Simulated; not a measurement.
## NaScO2: do energies and stresses tell the same story?

All numbers below come from DFT PBE, scalar-relativistic, plane waves, PAW.

Settings: cutoff 420 eV, Γ-centred mesh 9×9×9 on the computed 4-atom cell, Gaussian smearing of 0.02 eV; no spin polarisation.

Relaxed cell: R-3m, a = 3.179 Å, b = 3.179 Å, c = 16.423 Å, α = 90.00°, β = 90.00°, γ = 120.00°, 4 atoms in the primitive cell. Whether it is the stable form of this composition wasn't checked.

Energies at zero smearing and pressures from the stress tensor, at volumes with shape and atoms relaxed:
```json
{"V (Å³/atom)": "10.542", "E − E(first) (meV/atom)": "0.00", "P (GPa)": "17.06"}
{"V (Å³/atom)": "10.902", "E − E(first) (meV/atom)": "-32.05", "P (GPa)": "11.69"}
{"V (Å³/atom)": "11.261", "E − E(first) (meV/atom)": "-53.01", "P (GPa)": "7.15"}
{"V (Å³/atom)": "11.621", "E − E(first) (meV/atom)": "-64.58", "P (GPa)": "3.30"}
{"V (Å³/atom)": "11.980", "E − E(first) (meV/atom)": "-68.17", "P (GPa)": "0.01"}
{"V (Å³/atom)": "12.339", "E − E(first) (meV/atom)": "-65.01", "P (GPa)": "-2.77"}
{"V (Å³/atom)": "12.699", "E − E(first) (meV/atom)": "-56.09", "P (GPa)": "-5.14"}
{"V (Å³/atom)": "13.178", "E − E(first) (meV/atom)": "-36.65", "P (GPa)": "-7.76"}
```

Task: Check P = −dE/dV between neighbouring volumes, and get the bulk modulus from the pressures alone.

Result: With 1 eV/Å³ = 160.2 GPa:
```json
{"middle V (Å³/atom)": "10.722", "−ΔE/ΔV (GPa)": "14.288", "mean P (GPa)": "14.377"}
{"middle V (Å³/atom)": "11.081", "−ΔE/ΔV (GPa)": "9.345", "mean P (GPa)": "9.420"}
{"middle V (Å³/atom)": "11.441", "−ΔE/ΔV (GPa)": "5.158", "mean P (GPa)": "5.222"}
{"middle V (Å³/atom)": "11.800", "−ΔE/ΔV (GPa)": "1.601", "mean P (GPa)": "1.653"}
{"middle V (Å³/atom)": "12.160", "−ΔE/ΔV (GPa)": "-1.410", "mean P (GPa)": "-1.381"}
{"middle V (Å³/atom)": "12.519", "−ΔE/ΔV (GPa)": "-3.976", "mean P (GPa)": "-3.958"}
{"middle V (Å³/atom)": "12.938", "−ΔE/ΔV (GPa)": "-6.500", "mean P (GPa)": "-6.450"}
```

The two differ by 0.09 GPa at most. The mean of two end pressures misses the average over a step by about ΔV² P″/12, up to 0.07 GPa here; with that taken off 0.02 GPa remains. Around V = 11.980 Å³/atom, the two neighbours give B = −V ΔP/ΔV = 11.980 × 6.07 / 0.719 = 101.1 GPa, against B0 = 100.4 GPa from the Birch–Murnaghan fit of the energies.

Cost: 9 runs of about 7.1 core-minutes in all, on Intel Xeon Processor @ 2.50GHz (Skylake/Cascade Lake) (shared hosts).